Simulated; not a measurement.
This script for a comparison of functionals at one structure of TaBe2, space group Fd-3m with the Python package of the program (0.2.0) holds a mistake.

`tabe2.py`:
```python
"""Functional comparison for TaBe2 (totals differ with the potentials too)."""

import logging
import sys

import dft as az
import pandas as pd

logging.basicConfig(stream=sys.stdout, format="[%(levelname)s] %(message)s")
logger = logging.getLogger("run")
logger.setLevel(logging.INFO)

crystal = (
    az.Lattice.of((0.0, 3.255866, 3.255866), (3.255866, 0.0, 3.255866), (3.255866, 3.255866, 0.0))
    .atom("Ta", (0.75, 0.75, 0.75))
    .atom("Ta", (0.5, 0.5, 0.5))
    .atom("Be", (0.125, 0.625, 0.125))
    .atom("Be", (0.125, 0.125, 0.625))
    .atom("Be", (0.625, 0.125, 0.125))
    .atom("Be", (0.125, 0.125, 0.125))
)

model = crystal.calculation()
model = model.kpoints(6)
model = model.basis(18 * az.Ha)
model = model.occupations(az.OccupationsMethod.FERMI_DIRAC, width=0.1)
model = model.pseudopotentials("paw")
model = model.scf(extra_bands=-2)

rows = []
for value in ["lda", "r2scan", "pbesol"]:
    r = model.functional(value).run().report
    rows.append((value, r["free_energy_ev"] / len(r["lattice"]["sites"]), r["n_iterations"], r["n_kpoints"]))

table = pd.DataFrame(rows, columns=["functional", "F/atom (eV)", "iterations", "k-points"])
print(table.round(5).to_string(index=False))
```

```console
$ python tabe2.py
Traceback (most recent call last):
  File "tabe2.py", line 32, in <module>
    r = model.functional(value).run().report
        ~~~~~~~~~~~~~~~~~~~~~~~~~~~^^
  ...
dft.RefusalError: YAML parse error: error: line 23 column 18: invalid u64
  --> <input>:23:18
   |
21 |     kind: paw
22 | scf:
23 |   n_extra_bands: -2
   |                  ^ invalid u64
24 |   occupations:
25 |     method: fermi_dirac
   |
```
(Library frames cut from the traceback.)

What is wrong, and how is it mended?

The fault: a negative count of extra bands. The change:

```diff
--- before
+++ after
@@ -27,3 +27,2 @@
 model = model.pseudopotentials("paw")
-model = model.scf(extra_bands=-2)
```

After the fix:

Output of `python tabe2.py`:
```text
DeckWarning: basis.ecutwfc = 489.804952427784 eV is below the records' recommended 500 eV, and the density's cutoff is lower with it unless basis.ecutrho_ratio is high enough to keep the records' density cutoff: compare with a run at a higher cutoff
functional  F/atom (eV)  iterations  k-points
       lda  -3286.52703           6        16
    r2scan  -3377.22315           6        16
    pbesol  -3329.26096           6        16
```
(Warnings from the package without file and line.)

Notes:
- The cutoff lies under the one recommended for these potentials in some of the runs.
- The mesh is modest for a metal, so energies can be off by several to tens of meV an atom and pressures by half a GPa or more; differences at equal mesh fare better.
- Spin-orbit coupling, which matters for elements this heavy, is left out.
- The structure comes from a database of computed cells and needn't be a stable or known phase.
- Total energies of different functionals can't be compared; pressures, moments and gaps at this one structure can.
- Wall time of the script: 6.3 s on 1 thread of Arm Neoverse V2, on a shared host, peak memory 0.58 GiB.
